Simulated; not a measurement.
A plane-wave DFT run (scalar-relativistic PAW potentials unless the input names others): input and command.

```yaml
crystal:
  lattice:
    - [3.3188333899, 0.0, 0.0]
    - [-1.659416695, 2.8741940266, 0.0]
    - [0.0, 0.0, 39.9789027492]
  atoms:
    - { symbol: Mo, position: [0.6666666667, 0.3333333333, 0.9027055877] }
    - { symbol: Mo, position: [0.6666666667, 0.3333333333, 0.291897614] }
    - { symbol: Mo, position: [0.3333333333, 0.6666666667, 0.708102386] }
    - { symbol: Mo, position: [0.3333333333, 0.6666666667, 0.0972944123] }
    - { symbol: Se, position: [0.3333333333, 0.6666666667, 0.9444601274] }
    - { symbol: Se, position: [0.3333333333, 0.6666666667, 0.3336471327] }
    - { symbol: Se, position: [0.6666666667, 0.3333333333, 0.7498561563] }
    - { symbol: Se, position: [0.6666666667, 0.3333333333, 0.1390488945] }
    - { symbol: Se, position: [0.3333333333, 0.6666666667, 0.8609511055] }
    - { symbol: Se, position: [0.3333333333, 0.6666666667, 0.2501438437] }
    - { symbol: Se, position: [0.6666666667, 0.3333333333, 0.6663528673] }
    - { symbol: Se, position: [0.6666666667, 0.3333333333, 0.0555398726] }
basis:
  ecutwfc: 420
kpoints:
  mp_grid: { grid: [12, 12, 1] }
hamiltonian:
  xcs: pbe
scf:
  occupations: { method: gaussian, width: 0.02 }
  max_iter: 100
output:
  forces: true
  eigenvalues: true
  stress: true
```

```bash
dft run input.yaml --threads 2 --pin off --max-ram 5120MiB --backend cpu --events-out ev --progress --plain --runs-dir out
```

Question: What will the program do with this input?

Answer: The program refuses it, because of a misspelt key (the key hamiltonian.xc typed as xcs). With the key spelt rightly it is accepted.

Abridged log:
```
Error: YAML parse error: error: line 24 column 3: unknown field `xcs`, expected one of xc, dispersion, noncollinear_xc, pseudopotentials, hubbard, deformation_potential_offset, integrals
  --> <input>:24:3
   |
22 |   mp_grid: { grid: [12, 12, 1] }
23 | hamiltonian:
24 |   xcs: pbe
   |   ^ unknown field `xcs`, expected one of xc, dispersion, noncollinear_xc, pseudopotentials, hubbard, deformation_potential_offset, integrals
25 | scf:
26 |   occupations: { method: gaussian, width: 0.02 }
   |
```